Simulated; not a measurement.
CuO:

```
CELL_PARAMETERS angstrom
1.99097 -2.15355 0.00000
1.99097 2.15355 0.00000
0.00000 0.00000 5.15593
ATOMIC_POSITIONS crystal
Cu 0.50000 0.00000 0.00000
Cu 0.00000 0.50000 0.50000
O 0.50000 0.50000 0.25000
O 0.50000 0.50000 0.75000
```

Measurements of this composition are mostly on another form, of space group No. 15.

Program: an electronic-structure code. Alike in all runs: potentials or basis built-in PAW; no spin polarisation; cell as given; smearing fermi-dirac 0.05 eV. Hardware: 2 threads of Arm Neoverse V1 (shared host).

Question: Order these runs on this cell by their wall time, lowest first.
A. task single point; level PBE; k mesh 9 × 9 × 5; cutoff (eV) 350; mesh quality not flagged
B. task single point; level PBE; k mesh 3 × 3 × 2; cutoff (eV) 420; mesh quality coarse
C. task band structure; level PBE+U; U Cu d U = 5.3 eV; k mesh 9 × 9 × 5; cutoff (eV) 420; points for each segment of the path 14; hubbard projectors ortho-atomic (the default); double counting fll (the default); mesh quality not flagged

Answer: B (0.71 s), A (3 s), C (8.3 s).

Caveats: some runs use coarse meshes; the run has no spin polarisation; U without spin polarisation on a metal has little footing (some runs); the cutoff lies under the one recommended for these potentials (some runs).
